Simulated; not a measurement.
## K₃Sb — ³⁹K nuclear quadrupole resonance

Cell: a structure deposited in the COD, its atoms then relaxed with PBE in this cell.

Space group P6_3/mmc (No. 194); a = 6.0250, c = 10.6930 Å, γ = 120.00°.

```
site  Wyckoff  site symmetry       x       y       z
  K1       2b           -6m2  0.0000  0.0000  0.2500
  K3       4f            3m.  0.3333  0.6667  0.5824
  Sb       2c           -6m2  0.3333  0.6667  0.2500
```

One atom of each set is listed.

Level of theory: DFT, PBE, plane waves and PAW, scalar-relativistic, 420 eV cutoff, Γ-centred 7×7×3 k-points, Fermi–Dirac smearing 0.01 eV.

³⁹K: I = 3/2, Q = 60.30 mb (year-2017 value). Static lattice, zero field.

Q: At which frequencies do the ³⁹K NQR lines lie?

A: For I = 3/2 there is one line, ν = (|C_Q|/2)(1 + η²/3)^½.

| site | atoms | V_zz (10²¹ V/m²) | C_Q (MHz) | η | line frequencies (MHz) |
| --- | --- | --- | --- | --- | --- |
| K1 | 2 | 3.77 | 5.50 | 0.00 | 2.75 |
| K3 | 4 | -1.17 | -1.71 | 0.00 | 0.853 |

Q: And for ⁴¹K (I = 3/2, Q = 73.40 mb) on K1?

A: C_Q scales with Q to 6.69 MHz, with lines at 3.35 MHz.

An axis of threefold or higher order runs through K1 and K3, so V_zz lies along it and η is zero.

Without spin–orbit coupling (the program notes it for Sb) the gradients can shift by some per cent, and by up to a factor of two, as the program warns. With a gap of 0.5 eV on this mesh, the gradients can still move by some per cent as the k-mesh gets denser.

Run time: the run behind this (8 atoms in its input) took 26 s on one thread of Arm Neoverse V2, with a peak memory of 0.61 GiB. The command was `dft run input.yaml --threads 1 --pin off --max-ram 3072MiB --backend cpu --events-out ev --progress --plain --runs-dir out`. The host was shared with other jobs. The program was a development build.
